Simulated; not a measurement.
The system is GaGeTe.

```
CELL_PARAMETERS angstrom
2.03608 1.17553 12.00491
-2.03608 1.17553 12.00491
0.00000 -2.35107 12.00491
ATOMIC_POSITIONS crystal
Te 0.88637 0.88637 0.88637
Te 0.11363 0.11363 0.11363
Ge 0.67776 0.67776 0.67776
Ge 0.32224 0.32224 0.32224
Ga 0.74541 0.74541 0.74541
Ga 0.25459 0.25459 0.25459
```

The cell is a database's computed one.

```yaml
Program: an electronic-structure code
Task: relaxation of cell and atoms
Functional: PBE
Dispersion: D3(BJ)-ATM
Potentials_or_basis: built-in PAW
Cutoff: "420 eV (not typed: the program's choice for these potentials)"
k_mesh: 8 × 8 × 8
Occupations: fermi-dirac, width 0.05 eV
Spin: no spin polarisation
```

At the start: volume 28.73 Å³/atom.

Problem. Where does the relaxation end?

Solution. It ends after 6 steps and the volume is 27.74 Å³/atom (-3.5 %); space group R-3m (No. 166, to 0.05 Å).

The path:
| step | energy change (eV) | largest force (eV/Å) | volume (Å³) |
| --- | --- | --- | --- |
| 1 | 0.0000 | 0.2058 | 172.40 |
| 2 | -0.0146 | 0.3011 | 167.29 |
| 3 | -0.0333 | 0.0519 | 167.42 |
| 4 | -0.0355 | 0.0130 | 166.13 |
| 5 | -0.0356 | 0.0048 | 166.44 |
| 6 | -0.0345 | 0.0049 | 166.44 |

Final structure:
```
CELL_PARAMETERS angstrom
2.03678 1.17594 11.58184
-2.03678 1.17594 11.58184
0.00000 -2.35187 11.58184
ATOMIC_POSITIONS crystal
Te 0.88137 0.88137 0.88137
Te 0.11863 0.11863 0.11863
Ge 0.67820 0.67820 0.67820
Ge 0.32180 0.32180 0.32180
Ga 0.74860 0.74860 0.74860
Ga 0.25140 0.25140 0.25140
```

Caveat: the plane-wave basis is chosen anew once the cell has moved, so the energies of steps on either side of that aren't comparable; pairwise dispersion overbinds metals, which lowers pressure and volume.

Time and hardware: the run behind this (6 atoms in its input) took 97 s of wall time on 2 threads of Arm Neoverse V2, with a peak memory of 0.76 GiB. Command: `dft run input.yaml --threads 2 --pin off --max-ram 5632MiB --backend cpu --events-out ev --progress --plain --runs-dir out`. The host was shared with other jobs. The program was a development build.
